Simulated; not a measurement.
## Ti4AlN3: an elastic constant from a strain scan

These are results of DFT PBE, scalar-relativistic, plane waves, PAW, not measurements. The runs took a 420 eV cutoff, a Γ-centred 18×18×2 mesh and Gaussian smearing (0.15 eV). No spin polarisation. Energies are free energies at this smearing, counted from the undisturbed cell; pressure is positive in compression.

The undisturbed cell (relaxed at this level; it needn't be the usual structure):

```
CELL_PARAMETERS angstrom
2.99298 0.00000 0.00000
-1.49649 2.59200 0.00000
0.00000 0.00000 23.46493
ATOMIC_POSITIONS crystal
Ti 0.00000 0.00000 0.15419
Ti 0.00000 0.00000 0.65419
Ti 0.00000 0.00000 0.34581
Ti 0.00000 0.00000 0.84581
Ti 0.33333 0.66667 0.05383
Ti 0.66667 0.33333 0.55383
Ti 0.33333 0.66667 0.44617
Ti 0.66667 0.33333 0.94617
Al 0.33333 0.66667 0.25000
Al 0.66667 0.33333 0.75000
N 0.00000 0.00000 0.00000
N 0.00000 0.00000 0.50000
N 0.66667 0.33333 0.10553
N 0.33333 0.66667 0.60553
N 0.66667 0.33333 0.39447
N 0.33333 0.66667 0.89447
```

The cell is strained by ε times the Voigt pattern (0, 0, 0, 0, 1, 0) (xx, yy, zz, yz, xz, xy; engineering shear) with fractional coordinates fixed. The cell holds 16 atoms in V0 = 182.04 Å³. The stress column is τ = (1/V0) dE/dε, got from the stress tensor σ (compression positive) at each point as −det(1 + εP) σ : P(1 + εP)⁻¹, with P the pattern as a tensor.

| ε | ΔE (meV/atom) | τ (GPa) |
| --- | --- | --- |
| -0.0875 | 47.505 | -15.359 |
| -0.0750 | 34.863 | -13.132 |
| -0.0625 | 24.186 | -10.921 |
| -0.0500 | 15.469 | -8.724 |
| -0.0375 | 8.696 | -6.535 |
| -0.0250 | 3.866 | -4.353 |
| -0.0125 | 0.968 | -2.176 |
| 0.0000 | 0.000 | 0.000 |
| 0.0125 | 0.968 | 2.176 |
| 0.0250 | 3.866 | 4.353 |
| 0.0375 | 8.696 | 6.535 |
| 0.0500 | 15.469 | 8.724 |
| 0.0625 | 24.186 | 10.921 |
| 0.0750 | 34.863 | 13.132 |
| 0.0875 | 47.505 | 15.359 |
| 0.1000 | ? | ? |

Problem. Which combination of elastic constants does this scan measure, and how large is it?

Solution. For small ε, τ = τ0 + Kε with K = pᵀCp, which for this pattern is C55 in the Cartesian frame shown. The parabola through τ at ε = -0.0125, 0 and 0.0125 has slope K = 174 GPa at zero. The energies per cell, E = NΔE, of the same two points give K = 2[E(ε₊)/ε₊ − E(ε₋)/ε₋]/[(ε₊ − ε₋)V0] = 174 GPa, in agreement. These are clamped-ion values.

Problem. Predict the withheld row at ε = 0.1000 from the harmonic law, and compare.

Solution. ΔE = V0(τ0 ε + Kε²/2)/N = 61.800 meV/atom and τ = 17.41 GPa. The calculation gives 62.131 meV/atom and 17.61 GPa, a miss of 0.5 % of the harmonic energy, so the harmonic law still holds here.

Forces appear on the atoms along this scan, and letting them relax would lower the energy and soften the response. In a metal these slopes depend on the k mesh and the smearing.

Cost: 9 runs of about 39 core-minutes in all, on Intel Xeon Processor @ 2.50GHz (Skylake/Cascade Lake) (shared hosts).